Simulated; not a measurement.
# YN (Fm-3m): further runs

The runs below take YN through relaxation of cell and atoms, atomic charges, electron localisation function, with PBE+D3(BJ)+ATM, r2SCAN, B3LYP.

Everything below comes from runs of the program. Logs are shortened: lines on timing, memory, paths and dates and some standing lists are left out, and cuts for length are marked.

## 1. The crystal as given

The structure is cubic, space group Fm-3m (No. 225). The conventional cell has a = 4.877 Å, b = 4.877 Å, c = 4.877 Å, α = 90.00°, β = 90.00°, γ = 90.00°. Y (site symmetry m-3m) has 6 N at 2.44 Å as nearest neighbours. N (site symmetry m-3m) has 6 Y at 2.44 Å as nearest neighbours.

## 2. Relaxation of cell and atoms, PBE+D3(BJ)+ATM

Contents of run.py:

```python
import json

import ase.io
import numpy as np
import spglib
from ase.calculators.calculator import CalculationFailed, Calculator
from ase.stress import full_3x3_to_voigt_6_stress
from ase.units import GPa
from ase.optimize import BFGS
from ase.filters import FrechetCellFilter

import dft as az

class DftCalculator(Calculator):
    implemented_properties = ["energy", "free_energy", "forces", "stress", "magmom"]

    def calculate(self, atoms, properties, system_changes):
        super().calculate(atoms, properties, system_changes)
        structure = atoms.copy()
        structure.set_constraint()
        structure.set_momenta(None)
        structure.set_masses(None)
        outcome = (
            az.Crystal.from_ase(structure)
            .calculation()
            .basis(xc_grid=2)
            .kpoints(7, 7, 7)
            .functional("pbe", dispersion="d3bjatm")
            .pseudopotentials(kind="paw")
            .scf(tolerance=2e-10)
            .occupations(method="gaussian", width=0.05)
            .forces()
            .stress()
            .run(threads=2)
        )
        if not outcome.report["converged"]:
            raise CalculationFailed("SCF not converged")
        report = outcome.report
        self.results = {
            "free_energy": report["lagrangian_ev"],
            "energy": report["lagrangian_ev"],
            "forces": np.array(report["forces_ev_ang"]),
            "stress": -GPa * full_3x3_to_voigt_6_stress(report["stress_gpa"]),
            "magmom": report["magnetization_mub"],
        }

np.set_printoptions(precision=5, suppress=True, linewidth=110)
atoms = ase.io.read("YN.cif")
cell, frac, numbers = spglib.find_primitive((atoms.cell[:], atoms.get_scaled_positions(), atoms.numbers), symprec=1e-5)
atoms = ase.Atoms(numbers, cell=cell, scaled_positions=frac, pbc=True)
atoms.calc = DftCalculator()
BFGS(FrechetCellFilter(atoms)).run(fmax=0.03, steps=30)
print(f"final energy {atoms.get_potential_energy():.6f} eV, volume {atoms.get_volume() / len(atoms):.4f} A^3/atom")
print("stress (GPa)", atoms.get_stress() / GPa)
print("cell (A)", atoms.cell[:], "scaled positions", atoms.get_scaled_positions(wrap=False), sep="\n")
```

Contents of YN.cif:

```cif
data_YN
_cell_length_a 4.87700000
_cell_length_b 4.87700000
_cell_length_c 4.87700000
_cell_angle_alpha 90.00000000
_cell_angle_beta 90.00000000
_cell_angle_gamma 90.00000000
_space_group_name_H-M_alt 'Fm-3m'
_space_group_name_Hall '-F 4 2 3'
_space_group_IT_number 225
loop_
_space_group_symop_operation_xyz
'x,y,z'
'-x,-y,-z'
'-y,x,z'
'y,-x,-z'
'-x,-y,z'
'x,y,-z'
'y,-x,z'
'-y,x,-z'
'x,-y,-z'
'-x,y,z'
'-y,-x,-z'
'y,x,z'
'-x,y,-z'
'x,-y,z'
'y,x,-z'
'-y,-x,z'
'z,x,y'
'-z,-x,-y'
'z,-y,x'
'-z,y,-x'
'z,-x,-y'
'-z,x,y'
'z,y,-x'
'-z,-y,x'
'-z,x,-y'
'z,-x,y'
'-z,-y,-x'
'z,y,x'
'-z,-x,y'
'z,x,-y'
'-z,y,x'
'z,-y,-x'
'y,z,x'
'-y,-z,-x'
'x,z,-y'
'-x,-z,y'
'-y,z,-x'
'y,-z,x'
'-x,z,y'
'x,-z,-y'
'-y,-z,x'
'y,z,-x'
'-x,-z,-y'
'x,z,y'
'y,-z,-x'
'-y,z,x'
'x,-z,y'
'-x,z,-y'
'x,y+1/2,z+1/2'
'-x,-y+1/2,-z+1/2'
'-y,x+1/2,z+1/2'
'y,-x+1/2,-z+1/2'
[... 63 lines left out ...]
'-z+1/2,y,-x+1/2'
'z+1/2,-x,-y+1/2'
'-z+1/2,x,y+1/2'
'z+1/2,y,-x+1/2'
'-z+1/2,-y,x+1/2'
'-z+1/2,x,-y+1/2'
'z+1/2,-x,y+1/2'
'-z+1/2,-y,-x+1/2'
'z+1/2,y,x+1/2'
'-z+1/2,-x,y+1/2'
'z+1/2,x,-y+1/2'
'-z+1/2,y,x+1/2'
'z+1/2,-y,-x+1/2'
'y+1/2,z,x+1/2'
'-y+1/2,-z,-x+1/2'
'x+1/2,z,-y+1/2'
'-x+1/2,-z,y+1/2'
'-y+1/2,z,-x+1/2'
'y+1/2,-z,x+1/2'
'-x+1/2,z,y+1/2'
'x+1/2,-z,-y+1/2'
'-y+1/2,-z,x+1/2'
'y+1/2,z,-x+1/2'
'-x+1/2,-z,-y+1/2'
'x+1/2,z,y+1/2'
'y+1/2,-z,-x+1/2'
'-y+1/2,z,x+1/2'
'x+1/2,-z,y+1/2'
'-x+1/2,z,-y+1/2'
'x+1/2,y+1/2,z'
'-x+1/2,-y+1/2,-z'
'-y+1/2,x+1/2,z'
'y+1/2,-x+1/2,-z'
'-x+1/2,-y+1/2,z'
'x+1/2,y+1/2,-z'
'y+1/2,-x+1/2,z'
'-y+1/2,x+1/2,-z'
'x+1/2,-y+1/2,-z'
'-x+1/2,y+1/2,z'
'-y+1/2,-x+1/2,-z'
'y+1/2,x+1/2,z'
'-x+1/2,y+1/2,-z'
'x+1/2,-y+1/2,z'
'y+1/2,x+1/2,-z'
'-y+1/2,-x+1/2,z'
'z+1/2,x+1/2,y'
'-z+1/2,-x+1/2,-y'
'z+1/2,-y+1/2,x'
'-z+1/2,y+1/2,-x'
'z+1/2,-x+1/2,-y'
'-z+1/2,x+1/2,y'
'z+1/2,y+1/2,-x'
'-z+1/2,-y+1/2,x'
'-z+1/2,x+1/2,-y'
'z+1/2,-x+1/2,y'
'-z+1/2,-y+1/2,-x'
'z+1/2,y+1/2,x'
'-z+1/2,-x+1/2,y'
'z+1/2,x+1/2,-y'
'-z+1/2,y+1/2,x'
'z+1/2,-y+1/2,-x'
'y+1/2,z+1/2,x'
'-y+1/2,-z+1/2,-x'
'x+1/2,z+1/2,-y'
'-x+1/2,-z+1/2,y'
'-y+1/2,z+1/2,-x'
'y+1/2,-z+1/2,x'
'-x+1/2,z+1/2,y'
'x+1/2,-z+1/2,-y'
'-y+1/2,-z+1/2,x'
'y+1/2,z+1/2,-x'
'-x+1/2,-z+1/2,-y'
'x+1/2,z+1/2,y'
'y+1/2,-z+1/2,-x'
'-y+1/2,z+1/2,x'
'x+1/2,-z+1/2,y'
'-x+1/2,z+1/2,-y'
loop_
_atom_site_label
_atom_site_type_symbol
_atom_site_symmetry_multiplicity
_atom_site_Wyckoff_symbol
_atom_site_fract_x
_atom_site_fract_y
_atom_site_fract_z
_atom_site_occupancy
Y1 Y 4 a 0.0000000000 0.0000000000 0.0000000000 1
N1 N 4 b 0.5000000000 0.0000000000 0.0000000000 1
```

Potentials or basis: built-in PAW.

Run with:

```sh
$ python run.py
```

Log:

```text
DeckWarning: basis.ecutwfc = 420 eV, auto-derived from the records' recommended cutoffs: set by Y (normal level)
PlacementWarning: RAYON_NUM_THREADS=2 ignored (pool sized by the plan → 2); use plan(threads=…)
      Step          Energy          fmax
BFGS:    0    -4236.675173        0.016451
final energy -4236.675173 eV, volume 14.5000 A^3/atom
stress (GPa) [ 0.18178  0.18178  0.18178 -0.      -0.       0.     ]
cell (A)
[[0.     2.4385 2.4385]
 [2.4385 0.     2.4385]
 [2.4385 2.4385 0.    ]]
scaled positions
[[ 0.   0.  -0. ]
 [ 0.5  0.5  0.5]]
```

engine_input.yaml:

```text
crystal:
  lattice:
    - [0.0, 2.4384999999999994, 2.4384999999999994]
    - [2.4384999999999994, 0.0, 2.4384999999999994]
    - [2.4384999999999994, 2.4384999999999994, 0.0]
  atoms:
    - { symbol: "Y", position: [0.0, 0.0, 0.0] }
    - { symbol: "N", position: [0.5, 0.5, 0.5] }
basis:
  xc_grid: 2
kpoints:
  mp_grid:
    grid: [7, 7, 7]
hamiltonian:
  xc: pbe
  dispersion: d3bjatm
  pseudopotentials:
    kind: paw
scf:
  convergence:
    dr2_threshold: 2.0e-10
  occupations:
    method: gaussian
    width: 0.05
output:
  forces: true
  stress: true
```

Run time: 1.5 s. Hardware: 2 threads of Arm Neoverse V1, shared host; peak memory 0.39 GiB.

Results:

```
Free energy             : -4236.6752 eV
Pressure after relaxing : -0.2 GPa
Band gap on the k mesh  : 0.27 eV
```

Final structure:
```
Y N
1.0
     0.00000    2.43850    2.43850
     2.43850    0.00000    2.43850
     2.43850    2.43850    0.00000
Y N
1 1
Direct
  0.00000 0.00000 0.00000
  0.50000 0.50000 0.50000
```

Caveat: the relaxation stopped at its first step, so nothing moved; odd divisions of the mesh miss points on the zone boundary, where band edges often lie, so the gap on the mesh can be too wide. A k mesh can miss the band edges.

## 3. Atomic charges, r2SCAN

Contents of run.py:

```python
import json

import numpy as np

import dft as az

calculation = (
    az.Crystal.from_extxyz("YN.xyz")
    .calculation()
    .kpoints(9, 9, 9)
    .functional("r2scan")
    .pseudopotentials(kind="paw")
    .occupations(method="fixed")
    .density()
    .potential()
    .output_files(volumetric_format="npy")
    .populations(orbitals="intrinsic")
    .electron_localization_function()
    .bader_charges()
    .forces()
    .stress()
    .band_table(publish=True)
)
outcome = calculation.run(threads=2, events_out="events.jsonl")

report = outcome.report
for line in open("events.jsonl"):
    event = json.loads(line)
    if event["event"] == "scf_iter":
        d = event["data"]
        print(f"SCF {d['iter']:3d}  HF = {d['harris_foulkes_ev']:.6f} eV  dr2 = {d['dr2_ev']:.2e} eV")
    elif event["event"] in ("relax_step", "md_step"):
        d = event["data"]
        print(f"{event['event']} {d['step']:3d}  E = {d['lagrangian_ev']:.6f} eV")
np.set_printoptions(precision=5, suppress=True, linewidth=110)
print("converged:", report["converged"], "after", report["n_iterations"], "iterations")
print(f"free energy {report['free_energy_ev']:.6f} eV, Fermi level {report['fermi_energy_ev']:.4f} eV")
for key in ("band_edges_ev", "magnetization_mub", "site_moments_mub", "site_moments_nc_mub", "forces_ev_ang",
                "stress_gpa", "kpoints_frac", "eigenvalues_ev"):
    if report.get(key) is not None:
        print(key, np.array(report[key]), sep="\n")
```

Contents of YN.xyz:

```xyz
2
Lattice="0.0000000000 2.4385000000 2.4385000000 2.4385000000 0.0000000000 2.4385000000 2.4385000000 2.4385000000 0.0000000000" Properties=species:S:1:pos:R:3 pbc="T T T"
Y      0.0000000000      0.0000000000      0.0000000000
N      2.4385000000      2.4385000000      2.4385000000
```

Potentials or basis: built-in PAW.

Run with:

```sh
$ python run.py
```

Wall time 7.4 s (2 threads of Arm Neoverse V1, shared host); peak memory 0.45 GiB.

It converged, with:

| Property | Result |
| --- | --- |
| Free energy | -4248.4743 eV |
| Pressure | 2.0 GPa |
| Band gap on the k mesh | 0.62 eV, indirect (least direct gap 1.03 eV) |
| Bader charges | Y +1.96; N -1.96 e |

Levels at points of the mesh, in eV from the valence-band top:
```
           k point  band 5  band 6  band 7  band 8  band 9  band 10  band 11  band 12
(0.00, 0.00, 0.00)  -13.68    0.00    0.00    0.00    3.57     3.57     3.57     4.94
```

Caveat: odd divisions of the mesh miss points on the zone boundary, where band edges often lie, so the gap on the mesh can be too wide; the PAW data sets were made with another functional, which shifts forces and pressure a little. r2SCAN opens gaps a little over a GGA but as a rule still falls short of measured ones.

## 4. Atomic charges, r2SCAN

Contents of input.yaml:

```yaml
crystal:
  lattice:
    - [0.0, 2.4385, 2.4385]
    - [2.4385, 0.0, 2.4385]
    - [2.4385, 2.4385, 0.0]
  atoms:
    - { symbol: "Y", position: [0.0, 0.0, 0.0] }
    - { symbol: "N", position: [0.5, 0.5, 0.5] }
hamiltonian:
  xc: r2scan
  pseudopotentials: { kind: paw }
kpoints:
  mp_grid: { grid: [9, 9, 9] }
scf:
  occupations: { method: fixed }
output:
  forces: true
  stress: true
  eigenvalues: true
  bader: true
  populations: intrinsic
```

Run with:

```sh
$ dft run input.yaml --threads 2 --pin off --max-ram 5120MiB --backend cpu --events-out ev --progress --plain --runs-dir out
```

It took 6.8 s on 2 threads of Arm Neoverse V1, shared host; peak memory 0.37 GiB.

Results (log left out):

```
Free energy            : -4248.4743 eV
Pressure               : 2.0 GPa
Band gap on the k mesh : 0.62 eV, indirect (least direct gap 1.03 eV)
Bader charges          : Y +1.96; N -1.96 e
```

Levels at points of the mesh, in eV from the valence-band top:
| k point | band 4 | band 5 | band 6 | band 7 | band 8 | band 9 | band 10 | band 11 | band 12 |
| --- | --- | --- | --- | --- | --- | --- | --- | --- | --- |
| (0.00, 0.00, 0.00) | -21.14 | -13.68 | 0.00 | 0.00 | 0.00 | 3.57 | 3.57 | 3.57 | 4.94 |

Caveat: odd divisions of the mesh miss points on the zone boundary, where band edges often lie, so the gap on the mesh can be too wide; the PAW data sets come from PBE, with cores solved anew for the run's functional, which leaves a small shift of forces and pressure. r2SCAN opens gaps a little over a GGA but as a rule still falls short of measured ones.

## 5. Electron localisation function, B3LYP (volume scaled by 0.88)

Changes to run.py since step 3:

```diff
@@ -2,3 +2,5 @@
 
+import ase.io
 import numpy as np
+import spglib
 
@@ -6,9 +8,15 @@
 
+atoms = ase.io.read("YN.cif")
+cell, frac, numbers = spglib.find_primitive((atoms.cell[:], atoms.get_scaled_positions(), atoms.numbers), symprec=1e-5)
+atoms = ase.Atoms(numbers, cell=cell, scaled_positions=frac, pbc=True)
+
 calculation = (
-    az.Crystal.from_extxyz("YN.xyz")
+    az.Crystal.from_ase(atoms)
     .calculation()
-    .kpoints(9, 9, 9)
-    .functional("r2scan")
-    .pseudopotentials(kind="paw")
-    .occupations(method="fixed")
+    .basis(precision="f64")
+    .kpoints(6, 6, 6)
+    .functional("b3lyp")
+    .pseudopotentials(kind="nc")
+    .occupations(method="cold", width=0.15)
+    .eigensolver(kind="davidson")
     .density()
@@ -16,5 +24,3 @@
     .output_files(volumetric_format="npy")
-    .populations(orbitals="intrinsic")
     .electron_localization_function()
-    .bader_charges()
     .forces()
@@ -38,3 +44,3 @@
 for key in ("band_edges_ev", "magnetization_mub", "site_moments_mub", "site_moments_nc_mub", "forces_ev_ang",
-                "stress_gpa", "kpoints_frac", "eigenvalues_ev"):
+                "stress_gpa"):
     if report.get(key) is not None:
```

Changes to YN.cif since step 2:

```diff
@@ -1,5 +1,5 @@
 data_YN
-_cell_length_a 4.87700000
-_cell_length_b 4.87700000
-_cell_length_c 4.87700000
+_cell_length_a 4.67355093
+_cell_length_b 4.67355093
+_cell_length_c 4.67355093
 _cell_angle_alpha 90.00000000
```

Potentials or basis: NC.

Run with:

```sh
$ python run.py
```

Log:

```text
DeckWarning: basis.ecutwfc = 1240 eV, auto-derived from the records' recommended cutoffs: set by N (normal level)
DeckWarning: output.stress: scf.convergence.dr2_threshold = 1e-7 eV (the SCF's general default) is looser than the 2e-10 eV advised for a printed stress (1e-10 eV for each atom of the cell: 2). What an SCF threshold leaves in a stress goes as its square root, and in the free energy as the threshold itself, and one threshold admits the most on a small cell: of the crystals measured, under no hybrid functional and no lock of the mo [...]
DeckWarning: output.stress: scf.exx.energy_threshold = 1e-6 eV is looser than the 2e-8 eV advised for a stress under a hybrid functional (1e-8 eV for each atom of the cell: 2). Every SCF of the exchange loop can meet its threshold on dr2 while the loop round them stops early: no threshold on dr2 bounds what that leaves in the stress. Set scf.exx.energy_threshold to 2e-8 eV or tighter. The threshold is the loop's pass mark: a loop [...]
PlacementWarning: RAYON_NUM_THREADS=2 ignored (pool sized by the plan → 2); use plan(threads=…)
SCF   1  HF = -1408.319363 eV  dr2 = 2.12e+00 eV
SCF   2  HF = -1408.295863 eV  dr2 = 1.74e+00 eV
SCF   3  HF = -1407.946432 eV  dr2 = 7.19e-02 eV
SCF   4  HF = -1407.945269 eV  dr2 = 3.24e-04 eV
SCF   5  HF = -1407.945620 eV  dr2 = 1.49e-04 eV
SCF   6  HF = -1407.945640 eV  dr2 = 9.49e-05 eV
SCF   7  HF = -1407.945626 eV  dr2 = 2.89e-05 eV
SCF   8  HF = -1407.945621 eV  dr2 = 6.01e-07 eV
SCF   9  HF = -1407.945621 eV  dr2 = 2.70e-08 eV
SCF  10  HF = -1407.945621 eV  dr2 = 5.66e-09 eV
[... 5 lines left out ...]
SCF   5  HF = -1387.952532 eV  dr2 = 3.23e-04 eV
SCF   6  HF = -1387.952432 eV  dr2 = 1.72e-05 eV
SCF   7  HF = -1387.952537 eV  dr2 = 7.76e-06 eV
SCF   1  HF = -1387.952578 eV  dr2 = 3.04e-06 eV
SCF   2  HF = -1387.952578 eV  dr2 = 2.57e-06 eV
SCF   3  HF = -1387.952625 eV  dr2 = 1.25e-06 eV
SCF   4  HF = -1387.952625 eV  dr2 = 5.13e-08 eV
SCF   5  HF = -1387.952625 eV  dr2 = 2.87e-08 eV
SCF   6  HF = -1387.952625 eV  dr2 = 2.07e-08 eV
SCF   7  HF = -1387.952625 eV  dr2 = 7.25e-10 eV
converged: True after 25 iterations
free energy -1387.952625 eV, Fermi level 14.5026 eV
band_edges_ev
[13.77665 15.02289]
magnetization_mub
0.0
forces_ev_ang
[[-0.  0. -0.]
 [ 0. -0.  0.]]
stress_gpa
[[37.48109 -0.       0.     ]
 [-0.      37.48109  0.     ]
 [ 0.       0.      37.48109]]
```

Wall time 30 s (2 threads of Arm Neoverse V1, shared host); peak memory 1.5 GiB.

Results:

| Item | Value |
| --- | --- |
| Free energy | -1387.9526 eV |
| Pressure | 37.5 GPa |
| Band gap on the k mesh | 1.25 eV, indirect (least direct gap 1.51 eV) |

Levels at points of the mesh, in eV from the valence-band top:
| k point | band 5 | band 6 | band 7 | band 8 | band 9 | band 10 | band 11 | band 12 |
| --- | --- | --- | --- | --- | --- | --- | --- | --- |
| (0.00, 0.00, 0.00) | -14.48 | 0.00 | 0.00 | 0.00 | 4.81 | 4.81 | 4.81 | 7.13 |
| (0.00, 0.00, -0.50) | -11.88 | -4.78 | -2.91 | -2.91 | 8.23 | 8.91 | 8.91 | 9.43 |
| (0.00, -0.50, -0.50) | -14.21 | -1.29 | -0.26 | -0.26 | 1.25 | 9.30 | 10.47 | 10.75 |

Caveat: the potentials were made for another functional, which shifts forces and pressure; the thresholds are loose for stress. A k mesh can miss the band edges.

## 6. The runs side by side

| task | level | potentials or basis | cell | k mesh | cutoff (eV) | smearing | driver | optimizer | fmax | steps | filter | other keys | gap on the mesh (eV) | pressure (GPa) |
| --- | --- | --- | --- | --- | --- | --- | --- | --- | --- | --- | --- | --- | --- | --- |
| relaxation of cell and atoms | PBE+D3(BJ)+ATM | built-in PAW | relaxed | 7 × 7 × 7 | 420 | gaussian 0.05 eV | calculator | BFGS | 0.03 | 30 | FrechetCellFilter | - | 0.27 | -0.2 |
| atomic charges | r2SCAN | built-in PAW | as given | 9 × 9 × 9 | 500 | fixed | chain | - | - | - | - | - | 0.62 | 2.0 |
| atomic charges | r2SCAN | built-in PAW | as given | 9 × 9 × 9 | 500 | fixed | - | - | - | - | - | - | 0.62 | 2.0 |
| electron localisation function | B3LYP | NC | volume scaled by 0.88 | 6 × 6 × 6 | 1240 | cold 0.15 eV | chain | - | - | - | - | scf.eigensolver.kind = davidson; basis.precision = f64 | 1.25 | 37.5 |

Alike in all rows: no spin polarisation.

Caveats: odd divisions of the mesh miss points on the zone boundary, where band edges often lie, so the gap on the mesh can be too wide (some runs); the relaxation stopped at its first step, so nothing moved (some runs); the PAW data sets were made with another functional, which shifts forces and pressure a little (some runs); the PAW data sets come from PBE, with cores solved anew for the run's functional, which leaves a small shift of forces and pressure (some runs); the potentials were made for another functional, which shifts forces and pressure (some runs); the thresholds are loose for stress (some runs).

Absolute energies hang on the potentials; compare differences alone.
